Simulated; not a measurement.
# LaNiO3 (R-3c): other levels of theory at one geometry, part 3 of 3

Aim: keep the cell of LaNiO3 (R-3c) fixed and change the level of theory, to see how the gap, the moments and the pressure move.

DFT at several levels, plane waves, PAW.

**4. PBE+U with U = 1 eV on Ni 3d**

input.yaml reads:

```yaml
crystal:
  lattice:
    - [2.8000336041, 1.6166001552, 4.3985228517]
    - [-2.8000336041, 1.6166001552, 4.3985228517]
    - [0.0, -3.2332003101, 4.3985228518]
  atoms:
    - { symbol: La, position: [0.25, 0.25, 0.25] }
    - { symbol: La, position: [0.75, 0.75, 0.75] }
    - { symbol: Ni, position: [0.0, 0.0, 0.0], spin: 1.52 }
    - { symbol: Ni, position: [0.5, 0.5, 0.5], spin: 1.52 }
    - { symbol: O, position: [0.8180520803, 0.6819479197, 0.25] }
    - { symbol: O, position: [0.25, 0.8180520803, 0.6819479197] }
    - { symbol: O, position: [0.6819479197, 0.25, 0.8180520803] }
    - { symbol: O, position: [0.1819479197, 0.3180520803, 0.75] }
    - { symbol: O, position: [0.75, 0.1819479197, 0.3180520803] }
    - { symbol: O, position: [0.3180520803, 0.75, 0.1819479197] }
basis:
  ecutwfc: 420
  ecutrho_ratio: 4
kpoints:
  mp_grid: { grid: [6, 6, 6] }
hamiltonian:
  xc: pbe
  hubbard: { sites: [{ species: Ni, l: d, u_eff: 1.0 }] }
scf:
  occupations: { method: gaussian, width: 0.05 }
  lower_state_search: "off"
output:
  forces: true
  stress: true
  eigenvalues: true
  populations: true
  hubbard: { sites: [{ species: La, l: f }, { species: Ni, l: d }] }
  dos: { projected: true, de: 0.02 }
magnetization:
  spin_polarized: true
checkpoint:
  read: start.run
  write: ck
  compress: false
  write_wavefunctions: false
  write_every: 100000
```

start.run holds the state of a PBE+U run on this cell.

On the command line:

```
> dft run input.yaml --threads 4 --pin off --max-ram 8192MiB --backend cpu --events-out ev --progress --plain --runs-dir out
```

Output:

```text
Warning: checkpoint.read: the saved state's DFT+U term is not this run's: site 2 `u_ev`: saved 6.2, current 1. As far as this difference goes, the run starts from the state. It converges under its own deck, and can end on the saved state's solution where another lies lower in energy: compare its result with that of a run that reads no state
Warning: RAYON_NUM_THREADS=4 ignored (pool sized by the plan → 4); use --threads N
La: projections on atomic orbitals take those of the free atom [Kr 4d10] 4f0 5s2 5p6 5d1 6s2, of charge +0.00 (hamiltonian.pseudopotentials.projection_atoms); the dataset's partial waves leave at most 1.9e-5 of an orbital's norm unspanned inside its sphere
Ni: projections on atomic orbitals take those of the free atom [Ne] 3s2 3p6 3d8 4s2, of charge +0.00 (hamiltonian.pseudopotentials.projection_atoms); the dataset's partial waves leave at most 1.6e-6 of an orbital's norm unspanned inside its sphere
O: projections on atomic orbitals take those of the free atom [He] 2s2 2p4, of charge +0.00 (hamiltonian.pseudopotentials.projection_atoms); the dataset's partial waves leave at most 1.9e-8 of an orbital's norm unspanned inside its sphere
Engine: dft, x86_64-unknown-linux-gnu
Pseudopotentials: kind: paw
Pseudopotential: La, paw, valence charge 11, recommended cutoff 420 eV (normal), La.paw
Pseudopotential: Ni, paw, valence charge 18, recommended cutoff 420 eV (normal), Ni.paw
Pseudopotential: O, paw, valence charge 6, recommended cutoff 420 eV (normal), O.paw
Functional definition: PBE
  parameter kappa = 0.804
  parameter beta = 0.06672455060314922
  exchange = pbe_x(kappa = kappa, mu = beta*pi^2/3)
  correlation = pbe_c(beta = beta)
Crystal: 10 atoms, lattice volume = 119.460 Å³
Basis set: ecut = 420 eV, 2337 PW (Γ), exchange–correlation on 80×80×80 points (8 copies of the dense FFT grid, shifted against one another)
Bands: 59, of which v1, the nominal top of the filled ones, is band 47 counted from 1 (46 counted from 0)
Symmetry: 12 space group operations
Space group: R-3c (ITA 167), of the structure as read, at distance tolerance 4.9e-5 Å
Magnetic group: BNS 167.103 (UNI 1333), of the structure as read, at distance tolerance 4.9e-5 Å
k-points: 32 of 216
Non-local potential: La, projectors of the file, l = 0: 3, l = 1: 2, l = 2: 2, l = 3: 3
Non-local potential: Ni, projectors of the file, l = 0: 3, l = 1: 2, l = 2: 3, l = 3: 1
Non-local potential: O, projectors of the file, l = 0: 2, l = 1: 2, l = 2: 1
PAW form: soft (Blöchl's): semilocal exchange-correlation on the pseudo side does not see the compensation charge
PAW one-centre angular grid: La, 590 points (default); XC on 64 Gauss nodes
PAW one-centre angular grid: Ni, 590 points (default); XC on 64 Gauss nodes
PAW one-centre angular grid: O, 110 points (default); XC on 64 Gauss nodes
Initial density: read from a saved state, or passed on in memory by an earlier SCF of this step, an earlier step, the calling program or the single point that the run made first
Starting moments: Σ|m| = 3.04 μB on 2 of 10 sites; this step starts from the density that it was given
Initial wavefunctions: pseudopotential atomic-orbital guess
Functional: x = pbe(κ = 0.804, μ = 0.2195149727645171), c = pbe(β = 0.06672455060314922)
iter 1 solved again at ethr=1.22e-5 eV; its pass at ethr=3.10e-3 eV (dr2=1.15e-2 eV) is discarded
SCF iter   1: F=—  HF=-27589.598603 eV  |F-HF|=—  |Δ(HF+E_count)|=         —  Δρ=2.25e-2 (↑2.25e-2 ↓2.20e-2)  dr2=1.23e-2  dr2_m=5.34e-1  M=2.000 μB ∫|m|=2.806 μB  β_m=0.30  ethr=1.22e-5  ⟨swp⟩=2.1  Hψ=19591  notcnv=0
preconditioner: auto → Resta (q_TF=auto, 2.621 Å⁻¹)  ε∞=8.8  [insulator: Δε(μ)=0.087 eV  Ē_g=10.474 eV  σ=0.050 eV  W_gap=0.60  n_scr=26 (ndim 8)  ℏωp=29.2 eV  f_vac=0.000  D(μ)=1.66/eV (n_scr^D=8)  ε∞_Penn≈8.8]
spin=Collinear: Resta preconditioning applied to the charge; magnetization (m = ρ↑ − ρ↓) channel mixes plain (no charge-response kernel on spin).
SCF iter   2: F=—  HF=-27589.683823 eV  |F-HF|=—  |Δ(HF+E_count)|=   8.52e-2  Δρ=1.96e-2 (↑1.71e-2 ↓1.96e-2)  dr2=1.08e-2  dr2_m=3.66e-1  M=2.000 μB ∫|m|=2.672 μB  β_m=0.51  ethr=1.22e-5  ⟨swp⟩=2.0  Hψ=6592  notcnv=0
SCF iter   3: F=—  HF=-27589.904687 eV  |F-HF|=—  |Δ(HF+E_count)|=   2.21e-1  Δρ=1.50e-2 (↑1.50e-2 ↓5.74e-3)  dr2=3.02e-1  dr2_m=2.82e-2  M=2.000 μB ∫|m|=2.298 μB  β_m=0.45  ethr=1.14e-5  ⟨swp⟩=2.5  Hψ=8445  notcnv=0
SCF iter   4: F=—  HF=-27589.878239 eV  |F-HF|=—  |Δ(HF+E_count)|=   2.64e-2  Δρ=3.27e-3 (↑1.06e-3 ↓3.27e-3)  dr2=9.55e-3  dr2_m=3.84e-3  M=1.986 μB ∫|m|=2.128 μB  β_m=0.56  ethr=1.14e-5  ⟨swp⟩=2.5  Hψ=7800  notcnv=0  defer=247
SCF iter   5: F=—  HF=-27589.880731 eV  |F-HF|=—  |Δ(HF+E_count)|=   2.49e-3  Δρ=1.13e-3 (↑5.45e-4 ↓1.13e-3)  dr2=6.45e-4  dr2_m=5.18e-4  M=1.981 μB ∫|m|=2.095 μB  β_m=0.78  ethr=1.02e-5  ⟨swp⟩=2.2  Hψ=5152  notcnv=0  defer=247
SCF iter   6: F=—  HF=-27589.882520 eV  |F-HF|=—  |Δ(HF+E_count)|=   1.79e-3  Δρ=1.15e-3 (↑2.83e-4 ↓1.15e-3)  dr2=1.45e-3  dr2_m=2.94e-4  M=1.992 μB ∫|m|=2.107 μB  β_m=0.78  ethr=6.87e-7  ⟨swp⟩=2.0  Hψ=6102  notcnv=0  defer=247
SCF iter   7: F=—  HF=-27589.882634 eV  |F-HF|=—  |Δ(HF+E_count)|=   1.14e-4  Δρ=4.87e-4 (↑7.28e-5 ↓4.87e-4)  dr2=1.48e-4  dr2_m=6.95e-5  M=1.996 μB ∫|m|=2.118 μB  β_m=0.88  ethr=6.87e-7  ⟨swp⟩=2.0  Hψ=5590  notcnv=0  defer=247
SCF iter   8: F=—  HF=-27589.882681 eV  |F-HF|=—  |Δ(HF+E_count)|=   4.72e-5  Δρ=1.63e-4 (↑8.45e-5 ↓1.63e-4)  dr2=4.10e-5  dr2_m=2.45e-6  M=1.995 μB ∫|m|=2.113 μB  β_m=0.94  ethr=1.57e-7  ⟨swp⟩=1.6  Hψ=4186  notcnv=0  defer=247
SCF iter   9: F=—  HF=-27589.882686 eV  |F-HF|=—  |Δ(HF+E_count)|=   4.54e-6  Δρ=1.31e-5 (↑4.66e-6 ↓1.31e-5)  dr2=2.02e-7  dr2_m=5.31e-8  M=1.995 μB ∫|m|=2.113 μB  β_m=0.97  ethr=4.36e-8  ⟨swp⟩=2.0  Hψ=5392  notcnv=0  defer=247
iter 10 met the thresholds in force, and the SCF goes on: an eigenvalue changes by 0.90 meV, over its tolerance of 0.50 meV (output.eigenvalues, Limitations)
SCF iter  10: F=-27589.882686 eV  HF=-27589.882686 eV  |F-HF|=3.30e-8  |Δ(HF+E_count)|=   9.69e-8  Δρ=5.25e-6 (↑5.25e-6 ↓1.65e-6)  dr2=3.84e-8  dr2_m=7.31e-9  M=1.995 μB ∫|m|=2.113 μB  β_m=0.98  ethr=1.06e-10  ⟨swp⟩=10.3  Hψ=17222  notcnv=0
SCF iter  11: F=-27589.882686 eV  HF=-27589.882686 eV  |F-HF|=4.69e-9  |Δ(HF+E_count)|=   2.72e-9  Δρ=2.07e-6 (↑1.56e-6 ↓2.07e-6)  dr2=6.26e-9  dr2_m=1.34e-9  M=1.995 μB ∫|m|=2.113 μB  ethr=4.08e-11  ⟨swp⟩=2.4  Hψ=10565  notcnv=0
SCF 1 converged in 11 iterations: F = -27589.882686 eV  dr2 = 6.26e-9
SCF converged after 11 iterations
an eigenvalue changed by more than its tolerance at an iteration that met the thresholds in force, so the SCF went on 1 time: the last check found none over its tolerance
Magnetization: 1.9951 μB (47.9976 up, 46.0024 down)
Absolute magnetization: 2.1142 μB (∫|ρ↑−ρ↓|, with the PAW one-centre terms)
Spin contamination: 0.0997 ħ² per cell (⟨S²⟩ above its minimum at these occupations)
Per-site moments (μB) at R_I (Å): [(0.0029625611001537788, 0.9978116695745411), (0.0029625611001537055, 0.9978116695745411), (0.8889455256344814, 0.8216745390875192), (0.8889455256344813, 0.8216745390875193), (0.020976746744192473, 0.8216745390875195), (0.02097674674419247, 0.8216745390875192), (0.02097674674419259, 0.8216745390875193), (0.020976746744192382, 0.8216745390875195), (0.020976746744192448, 0.8216745390875193), (0.02097674674419264, 0.8216745390875194)]
Free energy (F): -27589.882686 eV
Harris-Foulkes:  -27589.882686 eV  (|F-HF|=4.69e-9)
Internal energy: -27589.880212 eV  (E = F + TS)
E sigma→0 (E₀):  -27589.881449 eV
Entropy (-TS):   -0.002474 eV (-0.247 meV/atom)
Fermi energy:    12.130191 eV
--- Per-component energies (eV) ---
  E_band       = -705.349140
  E_kinetic    = 1981.456638
  E_local      = -11674.685888  (includes V_loc(G=0)·N_el)
  E_nonlocal   = 1748.611737
  E_hartree    = 4849.015937
  E_xc         = -889.351769
  E_vxc        = -1076.604912  (∫ρ·V_xc dr)
  E_hubbard    = 0.851472  (on-site DFT+U / exact-exchange correction)
  E_vhub       = -6.562074  (the Hubbard potential's part of the band-sum identity)
  E_paw        = -15032.356098  (= ΣΔE_a)
  E_vpaw       = -1375.606840  (= ΣTr[D̂ρ^β])
  E_aug_tail   = 0.015501  (compensation charges beyond the density's cutoff)
  E_ewald      = -8573.437742
  E_smearing   = -0.002474  (= −TS)
  E_closure    = -0.000000  (closes the sum)
  Σ components = -27589.882686   (vs F -27589.882686, Δ=0.00e0)
--- Forces (eV/Å), atoms counted from 1 ---
  atom   1  La     0.00000000    -0.00000000    -0.00000000
  atom   2  La    -0.00000000    -0.00000000     0.00000000
  atom   3  Ni     0.00000000     0.00000000    -0.00000000
  atom   4  Ni     0.00000000    -0.00000000     0.00000000
  atom   5  O     -0.04871454     0.00000000     0.00000000
  atom   6  O      0.02435727    -0.04218803     0.00000000
  atom   7  O      0.02435727     0.04218803    -0.00000000
  atom   8  O      0.04871454     0.00000000    -0.00000000
  atom   9  O     -0.02435727     0.04218803    -0.00000000
  atom  10  O     -0.02435727    -0.04218803     0.00000000
  max |Σ_I F_I| component: 2.78e-17 eV/Å
--- Stress (GPa, compression-positive) ---
       -4.891132      -0.000000      -0.000000
       -0.000000      -4.891132       0.000000
       -0.000000       0.000000      -4.106099
  P = ⅓ Tr σ = -4.6295 GPa (-46.295 kbar)
--- Band table (eV; the first three rows and the last of 64) ---
  k-point 0 ↑: bands = ["-92.3856", "-92.3855", "-52.7770", "-52.7770", "-52.7767", "-52.7767", "-52.6821", "-52.6818", "-18.8790", "-18.7035", "-6.1572", "-5.4996", "-5.4996", "-5.4514", "-5.4514", "-5.0873", "-2.9227", "-2.4465", "-2.3844", "-2.3844", "-2.2130", "-2.2130", "5.4032", "6.5596", "6.5596", "7.6875", "7.6875", "7.7837", "7.7837", "7.8967", "8.1305", "9.1147", "9.1147", "9.1328", "9.4984", "9.4984", "9.5574", "10.0078", "10.0078", "10.3491", "10.5740", "10.5740", "10.7906", "10.7906", "11.1195", "11.1354", "11.1580", "11.1580", "13.6055", "13.6055", "15.7316", "15.7316", "15.9376", "15.9376", "15.9811", "16.0486", "16.0528", "16.2049", "16.2253"]
  k-point 1 ↑: bands = ["-92.3856", "-92.3855", "-52.7770", "-52.7770", "-52.7767", "-52.7767", "-52.6821", "-52.6818", "-18.8659", "-18.7142", "-6.2521", "-5.7289", "-5.5376", "-5.4303", "-5.3349", "-5.0840", "-2.8403", "-2.5574", "-2.2281", "-2.2163", "-2.1603", "-2.0913", "5.5758", "6.6171", "6.6206", "7.4465", "7.5280", "7.6515", "7.6905", "7.8900", "7.9331", "8.7384", "8.8791", "9.0569", "9.4916", "9.5864", "9.8243", "10.0335", "10.0357", "10.2920", "10.5602", "10.6325", "10.6614", "10.9102", "11.0408", "11.0784", "11.1480", "11.3141", "13.3777", "13.4071", "15.7796", "15.7841", "15.9149", "15.9387", "15.9713", "16.0543", "16.0882", "16.1518", "16.1820"]
  k-point 2 ↑: bands = ["-92.3856", "-92.3856", "-52.7769", "-52.7769", "-52.7768", "-52.7768", "-52.6820", "-52.6819", "-18.8314", "-18.7439", "-6.3570", "-6.0647", "-5.5624", "-5.4949", "-5.2053", "-5.0986", "-2.6857", "-2.5774", "-2.0705", "-2.0605", "-1.9164", "-1.8522", "5.9655", "6.7817", "6.8072", "6.8122", "7.3400", "7.3720", "7.4983", "7.7417", "7.9157", "8.2771", "8.4022", "8.6306", "9.5069", "9.6632", "10.0385", "10.0892", "10.1673", "10.2432", "10.4460", "10.6039", "10.6595", "10.7426", "10.9251", "10.9566", "11.5449", "11.7289", "12.8313", "12.9093", "15.8388", "15.8783", "15.9063", "15.9345", "15.9770", "16.0680", "16.0783", "16.1060", "16.1372"]
  k-point 31 ↓: bands = ["-91.2088", "-91.2088", "-51.6195", "-51.6195", "-51.6195", "-51.6195", "-51.5570", "-51.5570", "-18.7817", "-18.7817", "-6.0290", "-6.0290", "-5.5241", "-5.5241", "-5.5241", "-5.5241", "-2.0599", "-2.0599", "-2.0599", "-2.0599", "-1.9178", "-1.9178", "6.6501", "6.6501", "7.6142", "7.6142", "7.6142", "7.6142", "8.1076", "8.1076", "8.4496", "8.4496", "8.4496", "8.4496", "9.9461", "9.9461", "9.9461", "9.9461", "9.9989", "9.9989", "10.9654", "10.9654", "11.0851", "11.0851", "11.0851", "11.0851", "13.3149", "13.3149", "13.3149", "13.3149", "16.0021", "16.0021", "16.0021", "16.0021", "16.0158", "16.0158", "16.1123", "16.1123", "16.1626"]
Occupation matrices written to <dir>
--- Löwdin populations: 10 sites ---
  site symbol       q [e]    m [muB]
     0     La     10.1050     0.0095
     1     La     10.1050     0.0095
     2     Ni     16.7610     0.8780
     3     Ni     16.7610     0.8780
     4      O      6.6614     0.0354
     5      O      6.6614     0.0354
     6      O      6.6614     0.0354
     7      O      6.6614     0.0354
     8      O      6.6614     0.0354
     9      O      6.6614     0.0354
  spilling = 0.003188 (of n_electrons = 94.000000)
--- Occupation matrices: 4 shells (run DFT+U table (all-electron-ortho-atomic); ε = 2.15e-3) ---
  La0 f_4F: site group D3 (32)
  La0 f_4F up     Tr n = 0.1262  λ = 0.011 0.011 0.011 0.014 0.025 0.025 0.029  [3× z(x2-y2) 0.28 E(0.67) | y(3x2-y2) 0.82 A2(1.00) | 2× xz2 0.42 E(1.00) | x(x2-3y2) 1.00 A1(1.00)]
  La0 f_4F dn     Tr n = 0.1264  λ = 0.011 0.011 0.011 0.014 0.025 0.025 0.029  [3× z(x2-y2) 0.28 E(0.67) | y(3x2-y2) 0.75 A2(1.00) | 2× xz2 0.42 E(1.00) | x(x2-3y2) 1.00 A1(1.00)]
  La1 f_4F: site group D3 (32)
  La1 f_4F up     Tr n = 0.1262  λ = 0.011 0.011 0.011 0.014 0.025 0.025 0.029  [3× z(x2-y2) 0.28 E(0.67) | y(3x2-y2) 0.82 A2(1.00) | 2× xz2 0.42 E(1.00) | x(x2-3y2) 1.00 A1(1.00)]
  La1 f_4F dn     Tr n = 0.1264  λ = 0.011 0.011 0.011 0.014 0.025 0.025 0.029  [3× z(x2-y2) 0.28 E(0.67) | y(3x2-y2) 0.75 A2(1.00) | 2× xz2 0.42 E(1.00) | x(x2-3y2) 1.00 A1(1.00)]
  Ni2 d_3D: site group C3i (-3)
  Ni2 d_3D up     Tr n = 4.5760  λ = 0.796 0.796 0.993 0.995 0.995  [2× xz 0.32 (Eg 0.99) Eg(1.00) | z2 1.00 (T2g 1.00) Ag(1.00) | 2× x2-y2 0.32 (T2g 0.99) Eg(1.00)]
  Ni2 d_3D dn     Tr n = 3.6890  λ = 0.368 0.368 0.982 0.982 0.990  [2× xz 0.32 (Eg 0.97) Eg(1.00) | 2× x2-y2 0.32 (T2g 0.97) Eg(1.00) | z2 1.00 (T2g 1.00) Ag(1.00)]
  Ni3 d_3D: site group C3i (-3)
  Ni3 d_3D up     Tr n = 4.5760  λ = 0.796 0.796 0.993 0.995 0.995  [2× xz 0.32 (Eg 0.99) Eg(1.00) | z2 1.00 (T2g 1.00) Ag(1.00) | 2× x2-y2 0.32 (T2g 0.99) Eg(1.00)]
  Ni3 d_3D dn     Tr n = 3.6890  λ = 0.368 0.368 0.982 0.982 0.990  [2× xz 0.32 (Eg 0.97) Eg(1.00) | 2× x2-y2 0.32 (T2g 0.97) Eg(1.00) | z2 1.00 (T2g 1.00) Ag(1.00)]
  Tr n, λ and their labels are of the run-group-symmetrised matrices; stabiliser: 12 of 24 elements of G0×{1,Θ} (closed), max defect 4.2e-15 at τ = 4.6e-4
```

Run time: 19 s. Hardware: 4 threads of AMD EPYC 7R43 (Zen 3), shared host; peak memory 0.95 GiB.

In short: volume 11.946 Å³/atom, pressure -4.63 GPa, metallic, moments in the atoms' spheres Ni 0.89 μB.

The density of states, summed over windows 1 eV wide (Fermi level at zero):

| from | to | up | down | O 2p | Ni 3d |
| --- | --- | --- | --- | --- | --- |
| -7 | -6 | 0.69 | 0.27 | 0.65 | 0.11 |
| -6 | -5 | 3.05 | 1.65 | 2.71 | 1.40 |
| -5 | -4 | 5.57 | 5.42 | 6.54 | 3.29 |
| -4 | -3 | 2.82 | 4.10 | 3.40 | 2.87 |
| -3 | -2 | 4.26 | 3.72 | 5.09 | 2.01 |
| -2 | -1 | 7.65 | 6.29 | 8.08 | 4.77 |
| -1 | 0 | 1.96 | 2.55 | 2.27 | 1.98 |
| 0 | 1 | 1.43 | 1.78 | 1.22 | 1.78 |
| 1 | 2 | 0.56 | 1.46 | 0.85 | 1.05 |
| 2 | 3 | 0.00 | 0.75 | 0.32 | 0.39 |

The projection uses the shells of the potentials' files: it has no valence p orbitals on Ni, so such weight is missing from the shares.

How the shells are filled (orbitals counted by the eigenvalues of the occupation matrices):

| shell | channel | electrons | over 0.8 | 0.2 to 0.8 | under 0.2 |
| --- | --- | --- | --- | --- | --- |
| Ni 3d (atom 3) | up | 4.58 | 3 | 2 | 0 |
| Ni 3d (atom 3) | down | 3.69 | 3 | 2 | 0 |

**5. The ladder**

What follows sums up all 3 parts.

| level | mesh | gap on the mesh (eV) | pressure (GPa) | largest spin moment (μB) | time |
| --- | --- | --- | --- | --- | --- |
| PBE+U with U = 1 eV on Ni 3d | 6×6×6 | metal | -4.6 | 0.89 | 19 s* |
| PBE+U with U = 2 eV on Ni 3d | 6×6×6 | metal | -4.1 | 0.99 | 25 s* |
| PBE+U with U = 6 eV on Ni 3d | 6×6×6 | metal | -0.3 | 1.37 | 17 s* |
| PBE+U with U = 6.2 eV on Ni 3d | 6×6×6 | metal | 0.0 | 1.38 | 74 s* |

Times are on 4 threads of AMD EPYC 7R43 (Zen 3), shared host; some runs start from a saved state, which makes them quicker. * Includes bands or densities of states.

The pressure runs from -4.6 GPa (PBE+U with U = 1 eV on Ni 3d) to 0.0 GPa (PBE+U with U = 6.2 eV on Ni 3d); a negative pressure means that level wants a smaller cell, a positive one a larger cell. Every level gives a metal. Runs that start from the base's state can stay on it, so another U may have a lower state that wasn't reached. No level here includes spin–orbit coupling. Total energies of different levels have different zeros and can't be compared.
